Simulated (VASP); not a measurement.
A run of VASP 6.6.1 is set up as follows.

INCAR

```
SYSTEM = TaRu
ALGO = Fast
EDIFF = 1E-7
ENCUT = 520
GGA = PE
ISIF = 2
ISMEAR = 0
ISYM = 0
LASPH = .True.
LCHARG = .False.
LREAL = .False.
LWAVE = .False.
NBANDS = 20
NELM = 100
PREC = Accurate
SIGMA = 0.1
```

The input KPOINTS:

```
k-points
0
Gamma
  11 8 15
  0 0 0
```

The input POSCAR:

```
TaRu
1.0
    3.1792914431      0.0000000000      0.0000000000
    0.0000000000      4.4961970776      0.0000000000
    0.0000000000      2.2480985388      2.2393573590
Ta Ru
1 1
Direct
    0.5000000000      0.5000000000      0.0000000000
    0.0000000000      0.0000000000      0.0000000000
```

Potentials or basis: VASP PAW PBE potentials, release 64 (Ta_pv, Ru_pv).

Run with:

```sh
$ cat potpaw_PBE.64/Ta_pv/POTCAR potpaw_PBE.64/Ru_pv/POTCAR > POTCAR
$ mpirun -np 1 vasp_std > vasp.out
```

Question: What does it give for the pressure?

Answer: -0.3 GPa.

Question: What does it give for the band gap on the k mesh?

Answer: None (metal or under the smearing width).

Stress tensor (GPa, compression positive):
```
-0.42  0.00  0.00
 0.00 -0.54  0.00
 0.00  0.00  0.09
```

The run has no spin-orbit coupling, so splittings on Ta are missing.

The PBE single point behind this (2 atoms in its input) needed 3.4 min of wall time on one MPI rank of Intel Xeon 6975P-C (Granite Rapids). The host was shared with other jobs, which can slow a run.
